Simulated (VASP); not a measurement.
Wanted: the native input for a VASP 6.6.1 run.

```
Task                            : RPA correlation energy
Functional                      : PBE
Potentials or basis             : VASP PAW PBE potentials, release 64 (Ti_sv_GW, Si_GW)
Cutoff                          : 400 eV
k mesh                          : 4 × 5 × 5
Occupations                     : gaussian, width 0.05 eV
Spin                            : no spin polarisation
Cutoff of the response function : 200
Frequency points                : 12
Further INCAR settings          : ALGO = ACFDT; EDIFF = 1e-08; NBANDS = 547
```

The system is TiSi.

```xyz
2
Lattice="3.7989 0.0000 0.0000 0.0000 1.8067 2.1395 0.0000 -1.8067 2.1395" Properties=species:S:1:pos:R:3 pbc="T T T"
Ti    0.0000    0.0000    0.1919
Si    1.8995    0.0000    2.3819
```

The cell comes from a database or a generator and needn't be the stable form of this composition.

One way to write it, as run:

POSCAR

```
TiSi
1.0
    3.7989490000      0.0000000000      0.0000000000
    0.0000000000      1.8066970000      2.1394810000
    0.0000000000     -1.8066970000      2.1394810000
Ti Si
1 1
Direct
    0.0000000000      0.0448360000      0.0448360000
    0.5000000000      0.5566640000      0.5566640000
```

INCAR.step1

```
PREC = Accurate
ENCUT = 400
EDIFF = 1E-8
ISMEAR = 0
SIGMA = 0.05
LREAL = False
LASPH = True
NELM = 80
ALGO = Normal
LWAVE = True
LCHARG = False
GGA = PE
```

INCAR.step2

```
PREC = Accurate
ENCUT = 400
EDIFF = 1E-8
ISMEAR = 0
SIGMA = 0.05
LREAL = False
LASPH = True
NELM = 1
ALGO = EIGENVAL
LWAVE = False
LCHARG = False
GGA = PE
LHFCALC = True
AEXX = 1.0
ALDAC = 0.0
AGGAC = 0.0
ISTART = 1
PRECFOCK = Fast
```

INCAR.step3

```
PREC = Accurate
ENCUT = 400
EDIFF = 1E-8
ISMEAR = 0
SIGMA = 0.05
LREAL = False
LASPH = True
NELM = 1
ALGO = Exact
LWAVE = True
LCHARG = False
GGA = PE
NBANDS = 547
LOPTICS = True
ISTART = 1
```

INCAR.step4

```
PREC = Accurate
ENCUT = 400
EDIFF = 1E-8
ISMEAR = 0
SIGMA = 0.05
LREAL = False
LASPH = True
NELM = 80
ALGO = ACFDT
LWAVE = False
LCHARG = False
GGA = PE
NBANDS = 547
ENCUTGW = 200
NOMEGA = 12
ISTART = 1
PRECFOCK = Fast
```

KPOINTS

```
regular mesh
0
Gamma
  4 5 5
```

Potentials or basis: VASP PAW PBE potentials, release 64 (Ti_sv_GW, Si_GW).

The run is started by

```bash
$ cat potpaw_PBE.64/Ti_sv_GW/POTCAR potpaw_PBE.64/Si_GW/POTCAR > POTCAR
$ cp INCAR.step1 INCAR
$ mpirun -np 1 vasp_std > vasp.out
$ cp INCAR.step2 INCAR
$ mpirun -np 1 vasp_std > vasp.out
$ cp INCAR.step3 INCAR
$ mpirun -np 1 vasp_std > vasp.out
$ cp INCAR.step4 INCAR
$ mpirun -np 1 vasp_std > vasp.out
```

It gave:

```
Band gap on the k mesh, mean-field level : none (metal or under the smearing width)
RPA correlation energy                   : -15.083 eV/atom
RPA total energy per cell                : -57.583 eV
RPA correlation energy per cell          : -30.166 eV
```

Caveat: the k mesh is coarse (spacing up to 0.46 Å⁻¹), so the values aren't converged; the ground state has no gap, which makes the many-body step unreliable.

Run time: 34 min on 1 thread of Intel(R) Xeon(R) Platinum 8488C (Sapphire Rapids) (shared host), peak memory 0.79 GiB.
